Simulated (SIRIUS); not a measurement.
The system is NbRh.

```
CELL_PARAMETERS angstrom
2.84200 0.00000 0.00000
0.00000 2.84200 0.00000
0.00000 0.00000 3.80900
ATOMIC_POSITIONS crystal
Rh 0.50000 0.50000 0.50000
Nb 0.00000 0.00000 0.00000
```

- Program: SIRIUS 7.12.0
- Task: single point
- Functional: PBEsol
- Potentials or basis: PseudoDojo 0.4.1 PBEsol standard (scalar relativistic)
- Cutoff: 1202 eV
- Density cutoff: 4809 eV
- k mesh: 9 × 9 × 7
- Occupations: fermi-dirac, width 0.05 eV
- Spin: no spin polarisation

On this cell: pressure -0.8 GPa; largest force under 0.003 eV/Å; band gap on the k mesh none (metal or under the smearing width).

The same run follows on a disturbed copy (atoms moved at random, drawn with an rms of 0.05 Å):

```xyz
2
Lattice="2.8420 0.0000 0.0000 0.0000 2.8420 0.0000 0.0000 0.0000 3.8090" Properties=species:S:1:pos:R:3 pbc="T T T"
Rh    1.4152    1.4039    1.9048
Nb   -0.0032    0.0407   -0.0658
```

Question: What changes?

Answer: The energy (extrapolated to zero smearing) moves by +12.5 meV/atom; pressure -0.2 GPa; largest force 0.603 eV/Å; band gap on the k mesh none (metal or under the smearing width).

Forces in eV/Å, atoms in the order of the input:
```
Rh   0.012  0.258 -0.545
Nb  -0.012 -0.258  0.545
```

Stress tensor (GPa, compression positive):
```
-1.26  0.00 -0.02
 0.00 -1.36 -0.55
-0.02 -0.55  2.03
```

Time and hardware: of two timed runs behind this (PBEsol single point; inputs of 2 atoms), the shorter took 35 s of wall time and the longer 2.8 min, on one thread of Intel Xeon 6975P-C (Granite Rapids). The hosts were shared with other jobs, which can slow a run.
